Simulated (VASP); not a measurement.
# k-point mesh for one kind of calculation, how far the need varies

VASP 6.6.1, relaxation of the cell. Wanted: cell volume within 0.05 %; lattice lengths within 0.03 %; shortest distances from each atom, periodic images included within 0.002 Å.

For each material the setting was tightened step by step while the others stayed fixed. A value counts as enough if it and every tighter one keep the quantity within half of the tolerance of the tightest run.

| Material | Functional | Cell volume: mesh (spacing, 1/Å) | Lattice lengths: mesh (spacing, 1/Å) | Shortest distances from each atom, periodic images included: mesh (spacing, 1/Å) |
|---|---|---|---|---|
| GaCo (Pm-3m) | LDA | 11 × 11 × 11 (0.20) | 11 × 11 × 11 (0.20) | 5 × 5 × 5 (0.44) |
| Pd (Fm-3m) | PBE+D3(BJ) | 13 × 13 × 13 (0.22) | 13 × 13 × 13 (0.22) | 13 × 13 × 13 (0.22) |
| Ir (Fm-3m) | SCAN | 13 × 13 × 13 (0.22) | 13 × 13 × 13 (0.22) | 11 × 11 × 11 (0.26) |
| Pt₃Ti (Pm-3m) | LDA | 6 × 6 × 6 (0.27) | 5 × 5 × 5 (0.33) | 4 × 4 × 4 (0.41) |
| BP (F-43m) | MS2 | 8 × 8 × 8 (0.30) | 7 × 7 × 7 (0.34) | 7 × 7 × 7 (0.34) |
| BAs (F-43m) | rSCAN | 7 × 7 × 7 (0.33) | 7 × 7 × 7 (0.33) | 5 × 5 × 5 (0.46) |
| SiC (F-43m) | rev-vdW-DF2 | 6 × 6 × 6 (0.41) | 6 × 6 × 6 (0.41) | ≤ 4 × 4 × 4 (≥ 0.61) |
| BN (F-43m) | LAK | 7 × 7 × 7 (0.42) | 5 × 5 × 5 (0.59) | ≤ 4 × 4 × 4 (≥ 0.74) |

A ≤ means that even the loosest run tried was enough; a > means that the value before the tightest run was still off, so the need isn't settled.

The spacing is the largest over the three reciprocal axes, with the factor 2π.

Run times: 8 timed runs behind this needed 9.5 to 68 min of wall time each (median 31 min), on 1 to 8 MPI ranks of various AMD EPYC and Intel Xeon processors. Of these: LDA relaxation (2 runs, 2 to 4 atoms), 9.5 to 16 min each on 4 to 8 MPI ranks; rSCAN relaxation (2 atoms), 25 min on one MPI rank; SCAN relaxation, 50 min on 2 MPI ranks; rev-vdW-DF2 relaxation (2 atoms), 68 min on one MPI rank. Each time covers all that its run computed. The hosts were shared with other jobs.
